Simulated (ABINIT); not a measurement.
# TiSe2 (P-3m1) in ABINIT: further runs, part 2 of 2

ABINIT 10.8.3 (patched build).

## (3) Band structure, RPBE

The COD entry that gives the cell may itself be a prediction, so a difference from it is no test against experiment.

run.abi

```
ndtset 2

pp_dirpath "./"
pseudos "Se.GGA_PBE-JTH.xml, Ti.GGA_PBE-JTH.xml"

acell 3*1.0 Angstrom
rprim
     3.5360000000     0.0000000000     0.0000000000
    -1.7680000000     3.0622658278     0.0000000000
     0.0000000000     0.0000000000     6.0040000000
ntypat 2
znucl 34 22
natom 3
typat 1 1 2
xred
     0.6666666667     0.3333333333     0.7448000000
     0.3333333333     0.6666666667     0.2552000000
     0.0000000000     0.0000000000     0.0000000000

ecut 15.0
pawecutdg 30.0

ixc 15

occopt 3
tsmear 0.05 eV

nstep 100

iomode 3
prtwf 0
prteig 0
prtebands 0
prtden1 1

kptopt1 1
ngkpt1 9 9 5
nshiftk1 1
shiftk1 0.0 0.0 0.0
nband1 16
tolvrs1 1.0e-9

iscf2 -2
getden2 1
nband2 20
nbdbuf2 2
tolwfr2 1.0e-12
kptopt2 -7
ndivsm2 8
prteig2 1
kptbounds2
     0.0000000000     0.0000000000     0.0000000000
     0.5000000000     0.0000000000     0.0000000000
     0.3333333333     0.3333333333     0.0000000000
     0.0000000000     0.0000000000     0.0000000000
     0.0000000000     0.0000000000     0.5000000000
     0.5000000000     0.0000000000     0.5000000000
     0.3333333333     0.3333333333     0.5000000000
     0.0000000000     0.0000000000     0.5000000000
```

Potentials or basis: JTH PAW PBE v2.0.

Run with:

```bash
abinit run.abi > log 2>&1
```

run.abo:

```text
.Version 10.8.3 of ABINIT
 DATASET    1 : space group P-3 m 1 (#164); Bravais hP (primitive hexag.)
================================================================================
 Values of the parameters that define the memory need for DATASET  1.
     intxc =       0    ionmov =       0      iscf =      17    lmnmax =      18
     lnmax =       6     mgfft =      40  mpssoang =       3    mqgrid =    3001
     natom =       3  nloc_mem =       2    nspden =       1   nspinor =       1
    nsppol =       1      nsym =      12    n1xccc =       1    ntypat =       2
    occopt =       3   xclevel =       2
       mpw =        1230          nfft =       23040          nkpt =          50
 PAW method is used; the additional fine FFT grid is defined by:
   mgfftf=        60    nfftf =     77760
================================================================================
================================================================================

 DATASET    2 : space group P-3 m 1 (#164); Bravais hP (primitive hexag.)
================================================================================
 Values of the parameters that define the memory need for DATASET  2.
     intxc =       0    ionmov =       0      iscf =      -2    lmnmax =      18
     lnmax =       6     mgfft =      40  mpssoang =       3    mqgrid =    3001
     natom =       3  nloc_mem =       2    nspden =       1   nspinor =       1
    nsppol =       1      nsym =      12    n1xccc =       1    ntypat =       2
    occopt =       3   xclevel =       2
       mpw =        1238          nfft =       23040          nkpt =          95
 PAW method is used; the additional fine FFT grid is defined by:
   mgfftf=        60    nfftf =     77760
================================================================================
================================================================================

--------------------------------------------------------------------------------
------------- Echo of variables that govern the present computation ------------
[... 1126 lines left out ...]
 Eigenvalues (hartree) for nkpt=  95  k points:
 kpt#   1, nband= 20, wtk=  1.00000, kpt=  0.0000  0.0000  0.0000 (reduced coord)
  -2.02578   -1.14944   -1.14915   -1.14915   -0.41589   -0.36337   -0.09951    0.01111
   0.01111    0.10237    0.11325    0.11325    0.11417    0.11417    0.12151    0.21798
   0.21798    0.30630    0.31647    0.44427
 kpt#   2, nband= 20, wtk=  1.00000, kpt=  0.0313  0.0000  0.0000 (reduced coord)
  -2.02578   -1.14944   -1.14918   -1.14915   -0.41550   -0.36324   -0.09900    0.01012
   0.01122    0.10230    0.10415    0.10624    0.11782    0.12087    0.12427    0.21642
   0.21775    0.30969    0.31888    0.44586
 kpt#   3, nband= 20, wtk=  1.00000, kpt=  0.0625  0.0000  0.0000 (reduced coord)
  -2.02577   -1.14942   -1.14927   -1.14917   -0.41433   -0.36284   -0.09745    0.00728
   0.01155    0.09131    0.09869    0.10216    0.11787    0.12750    0.12918    0.21270
   0.21717    0.31868    0.32580    0.43859
 kpt#   4, nband= 20, wtk=  1.00000, kpt=  0.0938  0.0000  0.0000 (reduced coord)
  -2.02576   -1.14942   -1.14938   -1.14921   -0.41241   -0.36220   -0.09489    0.00295
   0.01206    0.07632    0.09122    0.10102    0.11704    0.13331    0.13338    0.20871
   0.21645    0.33051    0.33660    0.43315
 kpt#   5, nband= 20, wtk=  1.00000, kpt=  0.1250  0.0000  0.0000 (reduced coord)
[... 349 lines left out ...]
   0.01372    0.03080    0.07132    0.08387    0.12158    0.13038    0.15540    0.21106
   0.22383    0.34729    0.39440    0.42719
 kpt#  93, nband= 20, wtk=  1.00000, kpt=  0.0370  0.0370  0.5000 (reduced coord)
  -2.02577   -1.14942   -1.14928   -1.14918   -0.39993   -0.38337   -0.04048   -0.00905
   0.01345    0.02421    0.08544    0.09255    0.12014    0.12431    0.14956    0.22006
   0.22718    0.33535    0.38580    0.43490
 kpt#  94, nband= 20, wtk=  1.00000, kpt=  0.0185  0.0185  0.5000 (reduced coord)
  -2.02578   -1.14944   -1.14918   -1.14915   -0.40110   -0.38404   -0.04162   -0.00152
   0.01319    0.01741    0.09802    0.10047    0.11718    0.11794    0.14439    0.22712
   0.22920    0.32665    0.38008    0.44244
 kpt#  95, nband= 20, wtk=  1.00000, kpt=  0.0000  0.0000  0.5000 (reduced coord)
  -2.02578   -1.14944   -1.14915   -1.14915   -0.40149   -0.38426   -0.04201    0.00303
   0.01309    0.01309    0.10527    0.10527    0.11365    0.11365    0.14221    0.22988
   0.22988    0.32337    0.37809    0.44310

== END DATASET(S) ==============================================================
================================================================================

 -outvars: echo values of variables after computation  --------
            acell      1.8897261259E+00  1.8897261259E+00  1.8897261259E+00 Bohr
           etotal1    -7.7797083743E+01
            fcart1    -1.0745750288E-28  1.0857108187E-28 -3.0312128268E-03
                       5.3728751439E-29 -1.7061170009E-28  3.0312128268E-03
                       5.3728751439E-29  6.2040618213E-29 -0.0000000000E+00
            rprim      3.5360000000E+00  0.0000000000E+00  0.0000000000E+00
                      -1.7680000000E+00  3.0622658278E+00  0.0000000000E+00
                       0.0000000000E+00  0.0000000000E+00  6.0040000000E+00
           strten1    -1.1691802797E-04 -1.1691802810E-04 -1.6343739834E-04
                       0.0000000000E+00  0.0000000000E+00  0.0000000000E+00
           xangst      1.7680000000E+00  1.0207552759E+00  4.4717792000E+00
                      -6.4524097579E-17  2.0415105519E+00  1.5322208000E+00
                       0.0000000000E+00  0.0000000000E+00  0.0000000000E+00
             xred      6.6666666667E-01  3.3333333333E-01  7.4480000000E-01
                       3.3333333333E-01  6.6666666667E-01  2.5520000000E-01
                       0.0000000000E+00  0.0000000000E+00  0.0000000000E+00
 Calculation completed.
```

Hardware: 1 thread of Arm Neoverse V1, shared host.

What came out:

```
Free energy                                           : -2116.9665 eV
Pressure                                              : 3.9 GPa
Largest force                                         : 0.156 eV/Å
Band gap on the k mesh                                : none (metal or under the smearing width)
Valence electrons inside the program's atomic spheres : Se 3.99; Ti 10.10
```

Forces in eV/Å, atoms in the order of the input:
```
Se   0.000  0.000 -0.156
Se   0.000  0.000  0.156
Ti   0.000  0.000  0.000
```

Levels at the corners of the path, in eV from the Fermi level:
```tsv
point	band 8	band 9	band 10	band 11	band 12	band 13	band 14	band 15	band 16	band 17
Γ	-2.34	-2.34	0.14	0.44	0.44	0.46	0.46	0.66	3.29	3.29
M	-3.79	-2.78	-2.72	-2.31	-1.41	0.10	1.36	1.75	3.21	3.61
K	-3.96	-3.96	-2.60	-2.60	-2.40	1.12	1.63	1.63	2.57	2.57
Γ	-2.34	-2.34	0.14	0.44	0.44	0.46	0.46	0.66	3.29	3.29
A	-2.56	-2.29	-2.29	0.22	0.22	0.45	0.45	1.23	3.61	3.61
L	-4.56	-2.73	-2.52	-1.25	-1.02	-0.15	1.36	1.72	3.08	3.86
H	-4.29	-3.83	-3.13	-2.11	-2.11	1.13	1.27	1.27	3.38	3.38
A	-2.56	-2.29	-2.29	0.22	0.22	0.45	0.45	1.23	3.61	3.61
```

Caveat: the PAW data sets were made with another functional, which shifts forces and pressure a little; this functional lacks dispersion, which binds the layers, so the pressure and a relaxed spacing across them are unreliable.

## (4) Band structure, LDA-VWN

Edit run.abi of step 3 so:

```diff
@@ -1,11 +1,14 @@
+# Datasets: ground state, then fixed potential
 ndtset 2
 
+# Pseudopotentials
 pp_dirpath "./"
-pseudos "Se.GGA_PBE-JTH.xml, Ti.GGA_PBE-JTH.xml"
+pseudos "Se.LDA_PW-JTH.xml, Ti.LDA_PW-JTH.xml"
 
-acell 3*1.0 Angstrom
+# Structure
+acell 3.536 3.536 6.004 Angstrom
 rprim
-     3.5360000000     0.0000000000     0.0000000000
-    -1.7680000000     3.0622658278     0.0000000000
-     0.0000000000     0.0000000000     6.0040000000
+     1.0000000000     0.0000000000     0.0000000000
+    -0.5000000000     0.8660254038     0.0000000000
+     0.0000000000     0.0000000000     1.0000000000
 ntypat 2
@@ -19,2 +22,3 @@
 
+# Plane-wave basis
 ecut 15.0
@@ -22,9 +26,13 @@
 
-ixc 15
+# Exchange and correlation
+ixc -1007
 
+# Bands and occupations
 occopt 3
-tsmear 0.05 eV
+tsmear 0.00183747
 
+# SCF cycle
 nstep 100
 
+# Output
 iomode 3
@@ -33,4 +41,6 @@
 prtebands 0
+enunit 2
 prtden1 1
 
+# Dataset 1
 kptopt1 1
@@ -42,2 +52,3 @@
 
+# Dataset 2: bands along G-M-K-G-A-L-H-A
 iscf2 -2
@@ -50,2 +61,3 @@
 prteig2 1
+prtvol2 -3
 kptbounds2
```

Potentials or basis: JTH PAW LDA v2.0.

Run with:

```bash
abinit run.abi > log 2>&1
```

The run converged. Its results:

| Item | Value |
| --- | --- |
| Free energy | -2128.0718 eV |
| Pressure | -4.7 GPa |
| Largest force | 0.269 eV/Å |
| Band gap on the k mesh | none (metal or under the smearing width) |
| Valence electrons inside the program's atomic spheres | Se 3.98; Ti 10.14 |

Forces in eV/Å, atoms in the order of the input:
```
Se   0.000  0.000  0.269
Se   0.000  0.000 -0.269
Ti   0.000  0.000  0.000
```

Stress tensor (GPa, compression positive):
```
-5.10  0.00  0.00
 0.00 -5.10  0.00
 0.00  0.00 -3.99
```

Levels at the corners of the path, in eV from the Fermi level:
```tsv
point	band 10	band 11	band 12	band 13	band 14	band 15
Γ	0.24	0.46	0.46	0.53	0.53	0.63
M	-2.66	-2.23	-1.32	0.09	1.35	1.73
K	-2.53	-2.53	-2.31	1.09	1.63	1.63
Γ	0.24	0.46	0.46	0.53	0.53	0.63
A	-2.21	0.31	0.31	0.45	0.45	1.21
L	-2.44	-1.14	-0.92	-0.17	1.35	1.70
H	-3.09	-2.02	-2.02	1.10	1.25	1.25
A	-2.21	0.31	0.31	0.45	0.45	1.21
```

## (5) The runs side by side

```tsv
level	potentials or basis	gap on the mesh (eV)	pressure (GPa)	largest force (eV/Å)
rPW86PBE	JTH PAW PBE v2.0	none	5.5	0.32
RPBE	JTH PAW PBE v2.0	none	3.9	0.16
LDA-VWN	JTH PAW LDA v2.0	none	-4.7	0.27
```

Alike in all rows: task band structure; no spin polarisation; cell as given; k mesh 9 × 9 × 5; cutoff (eV) 408; smearing fermi-dirac 0.05 eV.

Caveats: the PAW data sets were made with another functional, which shifts forces and pressure a little (some runs); this functional lacks dispersion, which binds the layers, so the pressure and a relaxed spacing across them are unreliable (some runs).

Total energies depend on the potentials used, so only differences within one code and one set of settings carry meaning.
